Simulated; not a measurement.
# BaGaSnH (P3m1): reference runs

How does BaGaSnH come out in PBE? The cell is run as given and disturbed.

Program: an electronic-structure code. These are calculated values, not measurements. Logs are shortened: lines on timing, memory, paths and dates and some standing lists are left out, and cuts for length are marked.

## (1) Starting point

Symmetry: P3m1, No. 156, trigonal system. Conventional cell: a = 4.591 Å, b = 4.591 Å, c = 5.426 Å, α = 90.00°, β = 90.00°, γ = 120.00°. Ba (site symmetry 3m) has 3 H at 2.70 Å as nearest neighbours. Sn (site symmetry 3m) is surrounded by 3 Ga at 2.74 Å. Ga (site symmetry 3m) has 1 H at 1.74 Å as nearest neighbours. H (site symmetry 3m) has 1 Ga at 1.74 Å as nearest neighbours.

## (2) Single point, PBE

Input file input.yaml:

```yaml
crystal:
  lattice:
    - [4.5914, 0.0, 0.0]
    - [-2.2957, 3.9762690389, 0.0]
    - [0.0, 0.0, 5.4257]
  atoms:
    - { symbol: Ba, position: [0.3333333333, 0.6666666667, 0.0] }
    - { symbol: Sn, position: [0.6666666667, 0.3333333333, 0.4594] }
    - { symbol: Ga, position: [0.0, 0.0, 0.5877] }
    - { symbol: H, position: [0.0, 0.0, 0.9092] }
hamiltonian:
  xc: pbe
  pseudopotentials: { kind: paw }
kpoints:
  mp_grid: { grid: [7, 7, 5] }
scf:
  occupations: { method: fermi_dirac, width: 0.05 }
output:
  forces: true
  stress: true
  eigenvalues: true
```

Potentials or basis: built-in PAW.

Run with:

```sh
$ dft run input.yaml --threads 2 --pin off --max-ram 5120MiB --backend cpu --events-out ev --progress --plain --runs-dir out
```

What it wrote:

```text
Warning: RAYON_NUM_THREADS=2 ignored (pool sized by the plan → 2); use --threads N
Engine: dft, aarch64-unknown-linux-gnu
Pseudopotentials: kind: paw
Pseudopotential: Ba, paw, valence charge 10, recommended cutoff 420 eV (normal), Ba.paw
Pseudopotential: Sn, paw, valence charge 14, recommended cutoff 420 eV (normal), Sn.paw
Pseudopotential: Ga, paw, valence charge 13, recommended cutoff 420 eV (normal), Ga.paw
Pseudopotential: H, paw, valence charge 1, recommended cutoff 420 eV (normal), H.paw
Functional definition: PBE
  parameter kappa = 0.804
  parameter beta = 0.06672455060314922
  exchange = pbe_x(kappa = kappa, mu = beta*pi^2/3)
  correlation = pbe_c(beta = beta)
Crystal: 4 atoms, lattice volume = 99.055 Å³
Basis set: ecut = 420 eV, 1921 PW (Γ), exchange–correlation on 64×64×80 points (8 copies of the dense FFT grid, shifted against one another)
Bands: 23, of which v1, the nominal top of the filled ones, is band 19 counted from 1 (18 counted from 0)
Symmetry: 6 space group operations
Space group: P3m1 (ITA 156), of the structure as read, at distance tolerance 4.6e-5 Å
k-points: 32 of 245 (time reversal used)
Non-local potential: Ba, projectors of the file, l = 0: 3, l = 1: 2, l = 2: 2, l = 3: 2
Non-local potential: Sn, projectors of the file, l = 0: 2, l = 1: 2, l = 2: 2, l = 3: 2
Non-local potential: Ga, projectors of the file, l = 0: 2, l = 1: 2, l = 2: 3, l = 3: 1
Non-local potential: H, projectors of the file, l = 0: 2, l = 1: 1
PAW form: soft (Blöchl's): semilocal exchange-correlation on the pseudo side does not see the compensation charge
PAW one-centre angular grid: Ba, 194 points (default); XC on 64 Gauss nodes
PAW one-centre angular grid: Sn, 590 points (default); XC on 64 Gauss nodes
PAW one-centre angular grid: Ga, 590 points (default); XC on 64 Gauss nodes
PAW one-centre angular grid: H, 110 points (default); XC on 64 Gauss nodes
Initial density: superposition of atomic densities (neutral atoms: chi_scale 0, normalization atom), corrected by the library's trained network
Initial wavefunctions: pseudopotential atomic-orbital guess
Functional: x = pbe(κ = 0.804, μ = 0.2195149727645171), c = pbe(β = 0.06672455060314922)
SCF iter   1: F=—  HF=-15774.705896 eV  |F-HF|=—  |Δ(HF+E_count)|=         —  Δρ=1.65e-3  dr2=4.19e-3  ethr=1.77e-3  ⟨swp⟩=7.7  Hψ=3910  notcnv=0
preconditioner: auto → Resta (q_TF=auto, 2.326 Å⁻¹)  ε∞=3.0  [insulator: Δε(μ)=0.385 eV  Ē_g=15.635 eV  σ=0.050 eV  W_gap=0.96  n_scr=22 (ndim 8)  ℏωp=22.4 eV  f_vac=0.000  D(μ)=0.02/eV (n_scr^D=0)  ε∞_Penn≈3.0]
SCF iter   2: F=—  HF=-15774.704425 eV  |F-HF|=—  |Δ(HF+E_count)|=   1.47e-3  Δρ=1.04e-3  dr2=1.43e-3  ethr=1.10e-5  ⟨swp⟩=2.5  Hψ=1700  notcnv=0
SCF iter   3: F=—  HF=-15774.704533 eV  |F-HF|=—  |Δ(HF+E_count)|=   1.08e-4  Δρ=4.41e-4  dr2=2.28e-4  ethr=3.76e-6  ⟨swp⟩=2.0  Hψ=1149  notcnv=0
SCF iter   4: F=—  HF=-15774.704465 eV  |F-HF|=—  |Δ(HF+E_count)|=   6.74e-5  Δρ=1.54e-4  dr2=3.33e-5  ethr=5.99e-7  ⟨swp⟩=2.0  Hψ=1129  notcnv=0
SCF iter   5: F=—  HF=-15774.704466 eV  |F-HF|=—  |Δ(HF+E_count)|=   6.73e-7  Δρ=7.46e-5  dr2=6.76e-6  ethr=8.77e-8  ⟨swp⟩=2.0  Hψ=1312  notcnv=0
SCF iter   6: F=—  HF=-15774.704468 eV  |F-HF|=—  |Δ(HF+E_count)|=   1.82e-6  Δρ=1.56e-5  dr2=3.21e-7  ethr=1.78e-8  ⟨swp⟩=2.0  Hψ=1153  notcnv=0
SCF iter   7: F=-15774.704468 eV  HF=-15774.704468 eV  |F-HF|=1.27e-8  |Δ(HF+E_count)|=   3.77e-7  Δρ=4.20e-6  dr2=2.00e-8  ethr=2.63e-10  ⟨swp⟩=6.8  Hψ=3681  notcnv=0
SCF 1 converged in 7 iterations: F = -15774.704468 eV  dr2 = 2.00e-8
SCF converged after 7 iterations
Free energy (F): -15774.704468 eV
Harris-Foulkes:  -15774.704468 eV  (|F-HF|=1.27e-8)
Internal energy: -15774.704229 eV  (E = F + TS)
E sigma→0 (E₀):  -15774.704348 eV
Entropy (-TS):   -0.000239 eV (-0.060 meV/atom)
Fermi energy:    8.459407 eV
--- Per-component energies (eV) ---
  E_band       = -212.859602
  E_kinetic    = 484.728715
  E_local      = -3707.146135  (includes V_loc(G=0)·N_el)
  E_nonlocal   = 449.495304
  E_hartree    = 1832.522463
  E_xc         = -628.718540
  E_vxc        = -301.505718  (∫ρ·V_xc dr)
  E_paw        = -11351.761631  (= ΣΔE_a)
  E_vpaw       = -803.481676  (= ΣTr[D̂ρ^β])
  E_aug_tail   = -0.001243  (compensation charges beyond the density's cutoff)
  E_ewald      = -2853.823161
  E_smearing   = -0.000239  (= −TS)
  E_closure    = -0.000000  (closes the sum)
  Σ components = -15774.704468   (vs F -15774.704468, Δ=0.00e0)
--- Forces (eV/Å), atoms counted from 1 ---
  atom   1  Ba    -0.00000000    -0.00000000     0.00153714
  atom   2  Sn     0.00000000     0.00000000    -0.01975515
  atom   3  Ga     0.00000000    -0.00000000    -0.01498699
  atom   4  H      0.00000000     0.00000000     0.03320213
  max |Σ_I F_I| component: 2.87e-6 eV/Å
--- Stress (GPa, compression-positive) ---
        0.055962       0.000000      -0.000000
        0.000000       0.055962      -0.000000
       -0.000000      -0.000000      -0.247840
  P = ⅓ Tr σ = -0.0453 GPa (-0.453 kbar)
--- Band table (eV; the first three rows and the last of 32) ---
  k-point 0: bands = ["-19.6252", "-12.5046", "-12.5046", "-12.4294", "-12.4294", "-12.4145", "-6.5097", "-6.4589", "-6.4589", "-6.4268", "-6.4268", "-4.9627", "-4.7006", "-4.7006", "-0.8875", "3.6785", "6.9600", "7.8165", "7.8165", "8.8556", "11.3297", "11.3297", "11.6006"]
  k-point 1: bands = ["-19.6246", "-12.5046", "-12.5046", "-12.4296", "-12.4296", "-12.4143", "-6.5089", "-6.4588", "-6.4588", "-6.4271", "-6.4271", "-5.0166", "-4.6989", "-4.6989", "-0.6942", "3.3346", "7.2128", "7.9515", "7.9515", "8.9112", "10.5265", "10.5265", "11.1973"]
  k-point 2: bands = ["-19.6237", "-12.5045", "-12.5045", "-12.4298", "-12.4298", "-12.4139", "-6.5076", "-6.4585", "-6.4585", "-6.4274", "-6.4274", "-5.0987", "-4.6962", "-4.6962", "-0.3376", "2.7787", "7.8034", "8.2493", "8.2493", "8.6353", "9.8320", "9.8320", "10.8087"]
  k-point 31: bands = ["-19.5991", "-12.5041", "-12.5008", "-12.4320", "-12.4298", "-12.4088", "-6.4999", "-6.4673", "-6.4512", "-6.4346", "-6.4229", "-5.0294", "-4.9194", "-4.8851", "1.0547", "1.9122", "4.8233", "5.9737", "7.3917", "11.0865", "11.1144", "11.5371", "12.1193"]
```

Run time: 4.6 s. Hardware: 2 threads of Arm Neoverse V1, shared host; peak memory 0.38 GiB.

What came out:

```
Free energy            : -15774.7045 eV
Pressure               : 0.0 GPa
Largest force          : 0.033 eV/Å
Band gap on the k mesh : 0.39 eV, direct
```

Forces in eV/Å, atoms in the order of the input:
```
Ba   0.000  0.000  0.002
Sn   0.000  0.000 -0.020
Ga   0.000  0.000 -0.015
H    0.000  0.000  0.033
```

Caveat: odd divisions of the mesh miss points on the zone boundary, where band edges often lie, so the gap on the mesh can be too wide; spin-orbit coupling is left out, which moves the levels of the heavy elements.

## (3) Single point, PBE (atoms moved at random, drawn with an rms of 0.05 Å)

Input file input.yaml:

```yaml
crystal:
  lattice:
    - [4.5914, 0.0, 0.0]
    - [-2.2957, 3.9762690389, 0.0]
    - [0.0, 0.0, 5.4257]
  atoms:
    - { symbol: Ba, position: [0.321955, 0.662453, 0.000587] }
    - { symbol: Sn, position: [0.669187, 0.334174, 0.456786] }
    - { symbol: Ga, position: [0.004735, 0.00217, 0.585153] }
    - { symbol: H, position: [-0.005354, 0.001485, 0.910272] }
hamiltonian:
  xc: pbe
  pseudopotentials: { kind: paw }
kpoints:
  mp_grid: { grid: [7, 7, 5] }
scf:
  occupations: { method: fermi_dirac, width: 0.05 }
output:
  forces: true
  stress: true
  eigenvalues: true
```

Potentials or basis: built-in PAW.

Run with:

```sh
$ dft run input.yaml --threads 2 --pin off --max-ram 5120MiB --backend cpu --events-out ev --progress --plain --runs-dir out
```

Wall time 16 s (2 threads of Arm Neoverse V1, shared host); peak memory 0.52 GiB.

Results (log left out):

- Free energy: -15774.6995 eV
- Pressure: -0.1 GPa
- Largest force: 0.138 eV/Å
- Band gap on the k mesh: 0.36 eV, direct

Forces on the atoms (eV/Å):
```
Ba   0.106  0.060 -0.044
Sn  -0.027  0.012  0.025
Ga  -0.101 -0.049  0.080
H    0.021 -0.024 -0.061
```

Stress tensor (GPa, compression positive):
```
 0.06 -0.04  0.11
-0.04  0.10  0.00
 0.11  0.00 -0.47
```

Levels at points of the mesh, in eV from the valence-band top:
```tsv
k point	band 16	band 17	band 18	band 19	band 20	band 21	band 22	band 23
(0.00, 0.00, 0.00)	-4.55	-1.36	-0.47	-0.44	0.58	3.05	3.06	3.35
```

Caveat: odd divisions of the mesh miss points on the zone boundary, where band edges often lie, so the gap on the mesh can be too wide; spin-orbit coupling is left out, which moves the levels of the heavy elements. A k mesh can miss the band edges.
